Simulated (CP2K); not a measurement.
## LiBr under changes of volume

One of the cells (20.812 Å³/atom); the others are scaled copies at fixed shape and fractional positions:

```
CELL_PARAMETERS angstrom
3.89001 0.00000 0.00000
1.94500 3.36884 0.00000
1.94500 1.12295 3.17618
ATOMIC_POSITIONS crystal
Br 0.50000 0.50000 0.50000
Li 0.00000 0.00000 0.00000
```

| Property | Result |
| --- | --- |
| Program | CP2K 2026.2 |
| Functional | PBEsol |
| Potentials or basis | POTENTIAL_UZH Br GTH-PBE-q7, Li GTH-PBE-q3; TZVP-MOLOPT-PBE-GTH basis |
| Density cutoff | 6123 eV |
| k mesh | 8 × 8 × 8 |
| Occupations | fermi-dirac, width 0.0259 eV |
| Spin | no spin polarisation |

```tsv
volume (Å³/atom)	energy over the lowest point (meV/atom)	pressure (GPa)	gap on the mesh (eV)
19.563	?	?	?
19.979	0.00	0.2	4.82
20.395	0.22	-0.4	4.73
20.812	1.84	-0.9	4.64
21.228	4.72	-1.3	4.56
21.644	8.71	-1.7	4.49
22.060	13.71	-2.1	4.42
```

**Question.** What does the run at 19.563 Å³/atom give?

**Answer.** Energy over the lowest point 1.36 meV/atom; pressure 0.9 GPa; gap on the mesh 4.92 eV.

Worked out: A Birch-Murnaghan fit of order 3 (a polynomial in V^(-2/3)) to the other rows has its minimum at 20.12 Å³/atom with B0 = V·E''(V) = 28 GPa and B' = 4.4. It gives 1.35 meV/atom at 19.563 Å³/atom, against the run's 1.36, and -dE/dV = 0.8 GPa, against 0.9. A straight line through the other rows of the gap, of slope -4.04 eV per unit of ln V (its deformation potential), extrapolates to 4.90 eV, against the run's 4.92.

Energies are extrapolated to zero smearing.

Caveats: the potentials were made for another functional, which shifts forces and pressure; the basis of atomic orbitals isn't converged, which shifts pressures, moduli and gaps.

Spin-orbit coupling on Br is left out.

Cost: 7 timed runs behind this (PBEsol single point; inputs of 2 atoms) took 9.6 to 16 s of wall time each (median 14 s), on one thread of Arm Neoverse V1. Launch command: `OMP_NUM_THREADS=1 cp2k.psmp -i libr_eos.inp -o libr_eos.out`. The hosts were shared, so the times are rough.
